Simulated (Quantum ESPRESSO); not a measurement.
Input of a Quantum ESPRESSO 7.5 run:

Contents of pw.in:

```
&CONTROL
  calculation = 'scf'
  prefix = 'pwscf'
  outdir = './tmp'
  pseudo_dir = './pseudo'
  tprnfor = .true.
  tstress = .true.
  disk_io = 'nowf'
/
&SYSTEM
  ibrav = 0
  nat = 5
  ntyp = 3
  ecutwfc = 60
  ecutrho = 480
  nbnd = 35
  occupations = 'smearing'
  smearing = 'fd'
  degauss = 0.00367493
/
&ELECTRONS
  conv_thr = 1d-09
  electron_maxstep = 120
  mixing_beta = 0.5
/
ATOMIC_SPECIES
In   114.8180 In.pbe-dn-rrkjus_psl.0.2.2.UPF
Sc    44.9559 Sc_ONCV_PBE-1.0.oncvpsp.upf
N     14.0070 N.pbe-n-radius_5.UPF
CELL_PARAMETERS angstrom
   4.4482000000    0.0000000000    0.0000000000
   0.0000000000    4.4482000000    0.0000000000
   0.0000000000    0.0000000000    4.4482000000
ATOMIC_POSITIONS crystal
In     0.0078330000   -0.0008900000    0.0015300000
Sc     0.4965280000   -0.0003090000    0.4988300000
Sc    -0.0022350000    0.4930090000    0.5008450000
Sc     0.4998070000    0.5082120000   -0.0090530000
N      0.4955970000    0.5079140000    0.4932650000
K_POINTS automatic
6 6 6 0 0 0
```

Potentials or basis: SSSP 1.3 efficiency PBE.

The run is started by

```console
$ OMP_NUM_THREADS=1 pw.x -in pw.in > pw.out
```

Problem. What does it give for the band gap on the k mesh?

Solution. None (metal or under the smearing width).

Problem. What does it give for the largest force?

Solution. 0.426 eV/Å.

Stress tensor (GPa, compression positive):
```
 1.74 -0.05  0.00
-0.05  1.81  0.00
 0.00  0.00  1.74
```

Cost: the PBE single point behind this (5 atoms in its input) took 8.9 min on one thread of Arm Neoverse V1. The host was shared with other jobs.
